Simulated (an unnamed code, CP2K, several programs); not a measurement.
Energy against volume for WN2 (P-6m2) from a database structure, at fixed shape and fractional coordinates, computed by several methods (PBE and r2SCAN, where shown, with plane waves in the unnamed code); the cell shown is that of r2SCAN. With free coordinates or axes held, a curve is too stiff, and on another method's shape its minimum isn't the method's own volume. Space group P-6m2 (No. 187), hexagonal; a = 2.910 Å, c = 3.893 Å in the conventional setting, 9.52 Å³ an atom. W has 6 N at 2.09 Å and 6 W at 2.91 Å; N has 1 N at 1.42 Å and 3 W at 2.09 Å. No spin polarisation and no zero-point or thermal motion. Energies count from each curve's lowest point; fits are third-order Birch-Murnaghan.

```
W N
1.0
     2.91002    0.00000    0.00000
    -1.45501    2.52015    0.00000
     0.00000    0.00000    3.89282
W N
1 2
Cartesian
  1.4550 0.8401 1.9464
  0.0000 0.0000 3.1845
  0.0000 0.0000 0.7083
```

**Question.** PBE/SZV (CP2K), on the shape of the cell shown, gives
```
V (Å³/atom)  E (meV/atom)
      8.374        319.19
      8.945        103.02
      9.516          7.81
     10.087          0.00
     10.658         55.52
```
What equilibrium volume and bulk modulus follow?

**Answer.** V₀ = 9.86 Å³ an atom and B₀ = 346 GPa.

light PBE (260 eV and a coarse mesh), on the shape of the cell shown:
```csv
V (Å³/atom),E (meV/atom)
8.755,105.11
9.136,25.62
9.516,9.15
9.897,0.00
10.278,32.79
10.658,98.07
```
The points scatter about the fit by more than 0.3 meV an atom, since at so low a cutoff the number of plane waves jumps with the volume, so no fit is quoted.

PBE, on the shape of its own relaxed cell:

| V (Å³/atom) | E (meV/atom) |
| --- | --- |
| 9.086 | 44.08 |
| 9.375 | 10.39 |
| 9.665 | 0.00 |
| 9.955 | 9.30 |
| 10.245 | 35.41 |

V₀ = 9.67 Å³ an atom and B₀ = 363 GPa.

r2SCAN, on the shape of its own relaxed cell:
```tsv
V (Å³/atom)	E (meV/atom)
8.945	46.43
9.231	10.98
9.516	0.00
9.802	9.87
10.087	37.47
```
V₀ = 9.52 Å³ an atom and B₀ = 389 GPa.

PBE/DZVP (CP2K), on the shape of the cell shown:
```tsv
V (Å³/atom)	E (meV/atom)
8.374	223.61
8.945	55.67
9.516	0.00
10.087	25.77
10.658	110.64
```
V₀ = 9.59 Å³ an atom and B₀ = 364 GPa.

Wall-clock times with 3 atoms in the input, where recorded: PBE single point in the unnamed code (11 runs), 0.38 to 1.1 s each; r2SCAN single point in the unnamed code (5 runs), 2.2 to 2.4 s each. They ran on 2 threads of Arm Neoverse V2. Each time covers all that its run computed. The hosts were shared, so the times are rough. The unnamed code was a development build.
